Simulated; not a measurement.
A relaxation computed with an electronic-structure code, from input to last step.

```yaml
crystal:
  lattice:
    - [3.256, 0.0, 0.0]
    - [0.0, 3.256, 0.0]
    - [0.0, 0.0, 3.256]
  atoms:
    - { symbol: Sc, position: [0.5, 0.5, 0.5] }
    - { symbol: Cu, position: [0.0, 0.0, 0.0] }
basis:
  ecutwfc: 420
kpoints:
  mp_grid: { grid: [14, 14, 14] }
hamiltonian:
  xc: pbe
scf:
  occupations: { method: gaussian, width: 0.1 }
output:
  forces: true
  stress: true
  eigenvalues: true
  write_density: true
  write_potential: true
  elf: true
  volumetric_format: npy
relax:
  adjacent_minimum: "off"
  f_tol: 0.005
  max_steps: 80
  cell: { stress_tol: 0.05 }
```

```bash
dft run input.yaml --threads 1 --pin off --max-ram 2560MiB --backend cpu --events-out ev --progress --plain --runs-dir out
```

Method: DFT PBE, scalar-relativistic, plane waves, PAW.

Of 4 frames 3 are shown, positions in Å and forces in eV/Å; the SCF threshold varies from step to step. Steps run on the plane waves of an earlier cell, with a Pulay correction in the pressure. The basis is chosen afresh for the last frame, the zero of the energies, and at times for earlier ones too; energy and pressure step there, also at an unchanged geometry.

```xyz
2
Lattice="3.2560 0.0000 0.0000 0.0000 3.2560 0.0000 0.0000 0.0000 3.2560" Properties=species:S:1:pos:R:3:forces:R:3 pbc="T T T" step=1 free_energy_over_end_meV_per_atom=0.03 pressure_GPa=0.22
Sc    1.6280    1.6280    1.6280    0.0000    0.0000    0.0000
Cu    0.0000    0.0000    0.0000    0.0000    0.0000    0.0000
2
Lattice="3.2603 0.0000 0.0000 0.0000 3.2603 0.0000 0.0000 0.0000 3.2603" Properties=species:S:1:pos:R:3:forces:R:3 pbc="T T T" step=2 free_energy_over_end_meV_per_atom=0.03 pressure_GPa=-0.13
Sc    1.6301    1.6301    1.6301    0.0000    0.0000    0.0000
Cu    0.0000    0.0000    0.0000    0.0000    0.0000    0.0000
2
Lattice="3.2587 0.0000 0.0000 0.0000 3.2587 0.0000 0.0000 0.0000 3.2587" Properties=species:S:1:pos:R:3:forces:R:3 pbc="T T T" step=4 free_energy_over_end_meV_per_atom=0.00 pressure_GPa=0.00
Sc    1.6293    1.6293    1.6293    0.0000    0.0000    0.0000
Cu    0.0000    0.0000    0.0000    0.0000    0.0000    0.0000
```

Time: 23 s on 1 thread of Arm Neoverse V1, with other jobs on the host, peak memory 0.38 GiB.